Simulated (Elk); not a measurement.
# Deep levels in LiVS2

```xyz
4
Lattice="3.3803 0.0000 0.0000 -1.6902 2.9274 0.0000 0.0000 0.0000 6.1381" Properties=species:S:1:pos:R:3 pbc="T T T"
Li    0.0000    0.0000    3.0690
V     0.0000    0.0000    0.0000
S     0.0000    1.9516    1.4425
S     1.6902    0.9758    4.6956
```

Atom numbers follow the list: Li1, V2, S3, S4.

The cell comes from COD entry 1528269, which wasn't checked; take it as a given geometry.

Runs of this kind can end on a higher state of the open shell or of the magnetic order, so this needn't be the ground state of the method.

Theory: DFT, PBE, all-electron APW+lo, Dirac cores, scalar-relativistic bands (Elk 11.2.3 with local patches).

Settings: a Γ-centred 11×11×6 k mesh, Fermi–Dirac smearing of 0.0272 eV, R·Kmax = 8 on the mean sphere radius, lmax = 10, spin-polarised from start moments V2 up, ending with a cell moment of 1.81 μB; Elk's stock basis has no local orbital for empty d or f shells, so empty levels can lie too high; no run of a second program bears this one out, and levels, gaps and moments can depend on Elk's basis and start.

Levels are Kohn–Sham eigenvalues in eV below the Fermi level. Cores are solved by the Dirac equation on point nuclei, without Breit or QED terms; the bands are scalar-relativistic. These are initial-state values: measured binding energies are usually larger (except deep s levels of the heaviest atoms), while splittings and shifts carry over better.

V2 (sphere radius 2.20 bohr, 21.08 e inside): 1s 5358.2, 2s 597.04, 2p1/2 502.29, 2p3/2 495.19

Task: List the core levels of S3.

Result: 1s 2399.5, 2s 205.69, 2p1/2 151.31, 2p3/2 150.05.

Task: What are the spin–orbit splittings of the core shells of V2?

Result: 2p 7.1 eV.

The Elk run behind this (4 atoms in its input) took 31 min of wall time on one thread (processor not recorded).
